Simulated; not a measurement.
# InP (F-43m): seeking the equilibrium cell

Where does the pressure of InP (F-43m) vanish?

The COD entry's cell or inner coordinates are ideal or old and differ from later refinements, so a difference from it is no clean test against experiment.

Computed with an electronic-structure code (DFT PBE, scalar-relativistic, plane waves, PAW, unless a step's input says otherwise).

**Experimental background.**

From a printed reference work, data compilation, for a bulk crystal of InP at 291.15 K: lattice constant a 5.86875 Å.

The results are compared with them further down.

## (1) Starting point

Symmetry: F-43m, No. 216, cubic system. Conventional cell: a = 5.861 Å, b = 5.861 Å, c = 5.861 Å, α = 90.00°, β = 90.00°, γ = 90.00°. In (site symmetry -43m) has 4 P at 2.54 Å as nearest neighbours. P (site symmetry -43m) is surrounded by 4 In at 2.54 Å.

Coordinates:

```xyz
2
Lattice="0.0000 2.9305 2.9305 2.9305 0.0000 2.9305 2.9305 2.9305 0.0000" Properties=species:S:1:pos:R:3 pbc="T T T"
In    0.0000    0.0000    0.0000
P     1.4652    1.4652    1.4652
```

## (2) First run, at the start cell

Contents of input.yaml:

```yaml
crystal:
  lattice:
    - [0.0, 2.9305, 2.9305]
    - [2.9305, 0.0, 2.9305]
    - [2.9305, 2.9305, 0.0]
  atoms:
    - { symbol: In, position: [0.0, 0.0, 0.0] }
    - { symbol: P, position: [0.25, 0.25, 0.25] }
basis:
  ecutwfc: 420
  ecutrho_ratio: 4
kpoints:
  mp_grid: { grid: [14, 14, 14] }
hamiltonian:
  xc: pbe
scf:
  occupations: { method: gaussian, width: 0.05 }
output:
  forces: true
  stress: true
  eigenvalues: true
```

Started as:

```sh
$ dft run input.yaml --threads 1 --pin off --max-ram 2560MiB --backend cpu --events-out ev --progress --plain --runs-dir out
```

The program printed (excerpt; [...] marks lines left out):

```text
Warning: RAYON_NUM_THREADS=1 ignored (pool sized by the plan → 1); use --threads N
[...]
Pseudopotentials: kind: paw
Pseudopotential: In, paw, valence charge 13, recommended cutoff 420 eV (normal), In.paw
Pseudopotential: P, paw, valence charge 5, recommended cutoff 420 eV (normal), P.paw
Functional definition: PBE
[...]
Crystal: 2 atoms, lattice volume = 50.333 Å³
Basis set: ecut = 420 eV, 941 PW (Γ), exchange–correlation on 60×60×60 points (8 copies of the dense FFT grid, shifted against one another)
Bands: 13, of which v1, the nominal top of the filled ones, is band 9 counted from 1 (8 counted from 0)
Symmetry: 24 space group operations
Space group: F-43m (ITA 216), of the structure as read, at distance tolerance 3.7e-5 Å
k-points: 104 of 2744 (time reversal used)
[...]
SCF iter   1: F=—  HF=-6353.985498 eV  |F-HF|=—  |Δ(HF+E_count)|=         —  Δρ=2.02e-3  dr2=4.36e-3  ethr=1.77e-3  ⟨swp⟩=6.4  Hψ=9156  notcnv=0
[...]
SCF iter   6: F=-6353.983129 eV  HF=-6353.983129 eV  |F-HF|=3.65e-8  |Δ(HF+E_count)|=   5.56e-7  Δρ=1.20e-5  dr2=6.43e-8  ethr=5.56e-10  ⟨swp⟩=5.1  Hψ=7647  notcnv=0
[...]
SCF converged after 6 iterations
Free energy (F): -6353.983129 eV
[...]
E sigma→0 (E₀):  -6353.983129 eV
Fermi energy:    7.354736 eV
[...]
--- Forces (eV/Å), atoms counted from 1 ---
  atom   1  In     0.00000000    -0.00000000     0.00000000
  atom   2  P     -0.00000000     0.00000000     0.00000000
[...]
--- Stress (GPa, compression-positive) ---
        3.346436      -0.000000       0.000000
       -0.000000       3.346436       0.000000
       -0.000000       0.000000       3.346436
  P = ⅓ Tr σ = 3.3464 GPa (33.464 kbar)
--- Band table (eV; the first three rows and the last of 104) ---
  k-point 0: bands = ["-7.1899", "-7.1899", "-7.1899", "-7.0375", "-7.0375", "-4.5218", "6.9949", "6.9949", "6.9949", "7.7108", "11.0854", "11.0854", "11.0855"]
[...]
```

It took 9.8 s on 1 thread of Intel Xeon at 2.70GHz, shared host; peak memory 0.4 GiB.

In short: volume 25.167 Å³/atom, pressure 3.35 GPa, gap on the mesh 0.72 eV.

## (3) A new volume, run 2

Changes to input.yaml since step 2:

```diff
@@ -2,5 +2,5 @@
   lattice:
-    - [0.0, 2.9305, 2.9305]
-    - [2.9305, 0.0, 2.9305]
-    - [2.9305, 2.9305, 0.0]
+    - [0.0, 2.9521326499, 2.9521326499]
+    - [2.9521326499, 0.0, 2.9521326499]
+    - [2.9521326499, 2.9521326499, 0.0]
   atoms:
```

Started as:

```sh
$ dft run input.yaml --threads 1 --pin off --max-ram 2560MiB --backend cpu --events-out ev --progress --plain --runs-dir out
```

The program printed (excerpt; [...] marks lines left out):

```text
Warning: RAYON_NUM_THREADS=1 ignored (pool sized by the plan → 1); use --threads N
[...]
Pseudopotentials: kind: paw
Pseudopotential: In, paw, valence charge 13, recommended cutoff 420 eV (normal), In.paw
Pseudopotential: P, paw, valence charge 5, recommended cutoff 420 eV (normal), P.paw
Functional definition: PBE
[...]
Crystal: 2 atoms, lattice volume = 51.456 Å³
Basis set: ecut = 420 eV, 965 PW (Γ), exchange–correlation on 60×60×60 points (8 copies of the dense FFT grid, shifted against one another)
Bands: 13, of which v1, the nominal top of the filled ones, is band 9 counted from 1 (8 counted from 0)
Symmetry: 24 space group operations
Space group: F-43m (ITA 216), of the structure as read, at distance tolerance 3.7e-5 Å
k-points: 104 of 2744 (time reversal used)
[...]
SCF iter   1: F=—  HF=-6354.003283 eV  |F-HF|=—  |Δ(HF+E_count)|=         —  Δρ=2.00e-3  dr2=4.47e-3  ethr=1.77e-3  ⟨swp⟩=6.4  Hψ=9080  notcnv=0
[...]
SCF iter   6: F=-6354.000976 eV  HF=-6354.000976 eV  |F-HF|=1.09e-8  |Δ(HF+E_count)|=   7.03e-7  Δρ=7.44e-6  dr2=2.37e-8  ethr=5.56e-10  ⟨swp⟩=5.1  Hψ=7707  notcnv=0
[...]
SCF converged after 6 iterations
Free energy (F): -6354.000976 eV
[...]
E sigma→0 (E₀):  -6354.000976 eV
Fermi energy:    7.017753 eV
[...]
--- Forces (eV/Å), atoms counted from 1 ---
  atom   1  In     0.00000000    -0.00000000     0.00000000
  atom   2  P     -0.00000000    -0.00000000     0.00000000
[...]
--- Stress (GPa, compression-positive) ---
        1.777339      -0.000000      -0.000000
       -0.000000       1.777339       0.000000
        0.000000       0.000000       1.777339
  P = ⅓ Tr σ = 1.7773 GPa (17.773 kbar)
--- Band table (eV; the first three rows and the last of 104) ---
  k-point 0: bands = ["-7.4243", "-7.4243", "-7.4243", "-7.2828", "-7.2828", "-4.6500", "6.7178", "6.7178", "6.7178", "7.3132", "10.8083", "10.8083", "10.8083"]
[...]
```

Run time: 8.3 s. Hardware: 1 thread of Intel Xeon at 2.70GHz, shared host; peak memory 0.41 GiB.

This gives: volume 25.728 Å³/atom, pressure 1.78 GPa, gap on the mesh 0.60 eV.

## (4) Volume adjusted, run 3

Changes to input.yaml since step 3:

```diff
@@ -2,5 +2,5 @@
   lattice:
-    - [0.0, 2.9521326499, 2.9521326499]
-    - [2.9521326499, 0.0, 2.9521326499]
-    - [2.9521326499, 2.9521326499, 0.0]
+    - [0.0, 2.979778443, 2.979778443]
+    - [2.979778443, 0.0, 2.979778443]
+    - [2.979778443, 2.979778443, 0.0]
   atoms:
```

Started as:

```sh
$ dft run input.yaml --threads 1 --pin off --max-ram 2560MiB --backend cpu --events-out ev --progress --plain --runs-dir out
```

The program printed (excerpt; [...] marks lines left out):

```text
Warning: RAYON_NUM_THREADS=1 ignored (pool sized by the plan → 1); use --threads N
[...]
Pseudopotentials: kind: paw
Pseudopotential: In, paw, valence charge 13, recommended cutoff 420 eV (normal), In.paw
Pseudopotential: P, paw, valence charge 5, recommended cutoff 420 eV (normal), P.paw
Functional definition: PBE
[...]
Crystal: 2 atoms, lattice volume = 52.915 Å³
Basis set: ecut = 420 eV, 1037 PW (Γ), exchange–correlation on 60×60×60 points (8 copies of the dense FFT grid, shifted against one another)
Bands: 13, of which v1, the nominal top of the filled ones, is band 9 counted from 1 (8 counted from 0)
Symmetry: 24 space group operations
Space group: F-43m (ITA 216), of the structure as read, at distance tolerance 3.8e-5 Å
k-points: 104 of 2744 (time reversal used)
[...]
SCF iter   1: F=—  HF=-6354.011062 eV  |F-HF|=—  |Δ(HF+E_count)|=         —  Δρ=1.97e-3  dr2=4.61e-3  ethr=1.77e-3  ⟨swp⟩=6.4  Hψ=9034  notcnv=0
[...]
SCF iter   6: F=-6354.008870 eV  HF=-6354.008870 eV  |F-HF|=7.14e-9  |Δ(HF+E_count)|=   6.88e-7  Δρ=7.98e-6  dr2=2.58e-8  ethr=5.56e-10  ⟨swp⟩=5.1  Hψ=7762  notcnv=0
[...]
SCF converged after 6 iterations
Free energy (F): -6354.008870 eV
[...]
E sigma→0 (E₀):  -6354.008870 eV
Fermi energy:    6.600976 eV
[...]
--- Forces (eV/Å), atoms counted from 1 ---
  atom   1  In     0.00000000     0.00000000    -0.00000000
  atom   2  P     -0.00000000     0.00000000     0.00000000
[...]
--- Stress (GPa, compression-positive) ---
        0.001775       0.000000      -0.000000
        0.000000       0.001775       0.000000
       -0.000000       0.000000       0.001775
  P = ⅓ Tr σ = 0.0018 GPa (0.018 kbar)
--- Band table (eV; the first three rows and the last of 104) ---
  k-point 0: bands = ["-7.7170", "-7.7170", "-7.7170", "-7.5883", "-7.5883", "-4.8093", "6.3767", "6.3767", "6.3767", "6.8192", "10.4643", "10.4643", "10.4643"]
[...]
```

Run time: 7.3 s. Hardware: 1 thread of Intel Xeon at 2.70GHz, shared host; peak memory 0.41 GiB.

Result: volume 26.458 Å³/atom, pressure 0.00 GPa, mesh gap 0.44 eV.

## (5) The runs together

| run | functional | volume (Å³/atom) | pressure (GPa) | energy from the first of its functional (meV/atom) | k mesh |
| --- | --- | --- | --- | --- | --- |
| 1 | PBE | 25.167 | 3.35 | 0.0 | 14×14×14 |
| 2 | PBE | 25.728 | 1.78 | -8.9 | 14×14×14 |
| 3 | PBE | 26.458 | 0.00 | -12.9 | 14×14×14 |

## (6) Summary of results

| quantity | value |
| --- | --- |
| volume | 26.458 Å³/atom |
| pressure | 0.00 GPa |
| conventional cell | a = 5.960 Å, b = 5.960 Å, c = 5.960 Å, α = 90.00°, β = 90.00°, γ = 90.00° |
| gap on the mesh | 0.44 eV |

The volume went from 25.17 to 26.46 Å³/atom (+5.1 %), where 0.00 GPa is left. Measured lattice constant a of InP: 5.86875 Å (291.15 K; a printed reference work, data compilation). This calculation gives 5.960 Å (+1.5 %). The calculation has no thermal expansion or zero-point motion.

These are semilocal Kohn-Sham gaps, which aren't the measured quantity. Such gaps usually fall short of the measured ones.
